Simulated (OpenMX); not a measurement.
## BeSe: single point with PBE

The system is BeSe.

```
CELL_PARAMETERS angstrom
0.00000 2.53500 2.53500
2.53500 0.00000 2.53500
2.53500 2.53500 0.00000
ATOMIC_POSITIONS crystal
Se 0.74713 0.76402 0.73614
Be 0.00080 0.99373 0.99861
```

The cell isn't the ideal one: atoms moved at random, drawn with an rms of 0.05 Å.

```json
{"Program": "OpenMX 3.8.5", "Task": "single point", "Functional": "PBE", "Potentials or basis": "OpenMX 2013 PBE set, Se7.0-s3p2d2, Be7.0-s2p2, grid cutoff 160 Ry", "k mesh": "9 × 9 × 9", "Occupations": "fermi-dirac, width 0.05 eV", "Spin": "no spin polarisation"}
```

```yaml
Pressure: 5.7 GPa
Largest_force: 0.550 eV/Å
Band_gap_on_the_k_mesh: 2.51 eV, indirect (least direct gap 4.53 eV)
Mulliken_charges: Se -0.35; Be +0.35 e
```

Forces in eV/Å, atoms in the order of the input:
```
Se  -0.142  0.365 -0.385
Be   0.141 -0.365  0.385
```

Levels at points of the mesh, in eV from the valence-band top:
| k point | band 1 | band 2 | band 3 | band 4 | band 5 | band 6 | band 7 | band 8 | band 9 |
| --- | --- | --- | --- | --- | --- | --- | --- | --- | --- |
| (0.00, 0.00, 0.00) | -14.36 | -0.43 | -0.31 | 0.00 | 4.53 | 4.69 | 4.77 | 4.99 | 12.95 |

It took 38 s on 1 thread of Arm Neoverse V1, on a shared host, peak memory 0.3 GiB.

Caveat: Mulliken charges move with the basis; the real-space grid is coarse for these elements, which adds noise of up to some 20 meV/atom to energies and shifts forces, pressures and volumes; an odd mesh through Γ misses points on the zone boundary, where band edges often lie; the basis of atomic orbitals isn't converged, which shifts pressures, moduli and gaps.
